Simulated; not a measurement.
Set up this calculation, as the native input.

* Task: single point
* Functional: HSE06 form with a typed share of exact exchange
* Potentials or basis: built-in PAW
* Cutoff: 420 eV (not typed: the program's choice for these potentials)
* k mesh: 4 × 4 × 4
* Occupations: fermi-dirac, width 0.05 eV
* Spin: no spin polarisation
* Screening (1/Å): 0.2
* Share of exact exchange: 0.5

Crystal: GaSe.

```
Se Ga
1.0
     1.88709    1.08951    8.70470
    -1.88709    1.08951    8.70470
     0.00000   -2.17902    8.70470
Se Ga
2 2
Direct
  0.57597 0.57597 0.57597
  0.75767 0.75767 0.75767
  0.95354 0.95354 0.95354
  0.04681 0.04681 0.04681
```

Measurements of this composition are mostly on another form, of space group No. 187.

The input as run:

input.yaml

```yaml
crystal:
  lattice:
    - [1.8870902652, 1.0895120726, 8.7046986292]
    - [-1.8870902652, 1.0895120726, 8.7046986292]
    - [0.0, -2.1790241452, 8.7046986292]
  atoms:
    - { symbol: Se, position: [0.57597467, 0.57597467, 0.57597467] }
    - { symbol: Se, position: [0.75767237, 0.75767237, 0.75767237] }
    - { symbol: Ga, position: [0.95353952, 0.95353952, 0.95353952] }
    - { symbol: Ga, position: [0.04681344, 0.04681344, 0.04681344] }
hamiltonian:
  xc: { exchange: pbe, correlation: pbe, exx: { coeff: 0.5, omega: 0.2 } }
  pseudopotentials: { kind: paw }
kpoints:
  mp_grid: { grid: [4, 4, 4] }
scf:
  occupations: { method: fermi_dirac, width: 0.05 }
output:
  forces: true
  stress: true
  eigenvalues: true
```

Potentials or basis: built-in PAW.

Launch:

```console
$ dft run input.yaml --threads 2 --pin off --max-ram 5632MiB --backend cpu --events-out ev --progress --plain --runs-dir out
```

It gave:

The pressure is -0.9 GPa and the largest force is 0.375 eV/Å. The band gap on the k mesh is 3.24 eV, indirect (least direct gap 3.29 eV).

Caveat: the k mesh is coarse (spacing up to 0.48 Å⁻¹), so the values aren't converged, least of all with exact exchange; the PAW data sets come from PBE, with cores solved anew for the run's functional, which leaves a small shift of forces and pressure; the thresholds are loose for stress.

Wall time 2.5 min on 2 threads of Intel(R) Xeon(R) Processor @ 2.70GHz (shared host), peak memory 1.9 GiB.
